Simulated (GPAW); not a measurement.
Sn in GPAW: the effect of target pressure

Crystal: Sn.

```
Sn
1.0
    -1.72654    1.77555    2.33834
     1.72654   -1.77555    2.33834
     1.72654    1.77555   -2.33834
Sn
1
Direct
  0.00000 0.00000 0.00000
```

This isn't the form of Sn at room conditions, which is tetragonal (white tin).

Alike in all runs:

- Program: GPAW 26.7.0
- Task: relaxation of cell and atoms
- Functional: PBEsol
- Potentials or basis: PAW data sets generated in the run's folder for this functional
- Cutoff: 600 eV
- Basis: pw
- k mesh: 8 × 8 × 8
- Occupations: fermi-dirac, width 0.05 eV
- Spin: no spin polarisation

Each run relaxes the cell or the atoms first.

```csv
target pressure,target pressure,relaxed volume (Å³/atom)
0 GPa,-,26.10
2 GPa,2 GPa,25.26
5 GPa,5 GPa,24.26
10 GPa,10 GPa,22.95
20 GPa,20 GPa,21.03
30 GPa,30 GPa,?
```

Task: What does the run with target pressure 30 GPa give?

Result: Relaxed volume 19.77 Å³/atom.

Worked out: In Murnaghan's law V^(-B') rises as a straight line in P. The other rows fit best with B' = 3.8, V0 = 26.09 Å³/atom and B0 = 60 GPa, which gives 19.71 Å³/atom at 30 GPa, against the run's 19.77.

Caveats: the real-space grid changes only in steps as the cell moves; the volume moved by over 15 % at a fixed basis, so the end points are rough (some runs).

Cost: 6 timed runs behind this (PBEsol cell relaxation) needed 1.8 to 4.3 min of wall time each (median 2.4 min), on one thread of Intel Xeon 6975P-C (Granite Rapids). The hosts were shared with other jobs, which can slow a run.
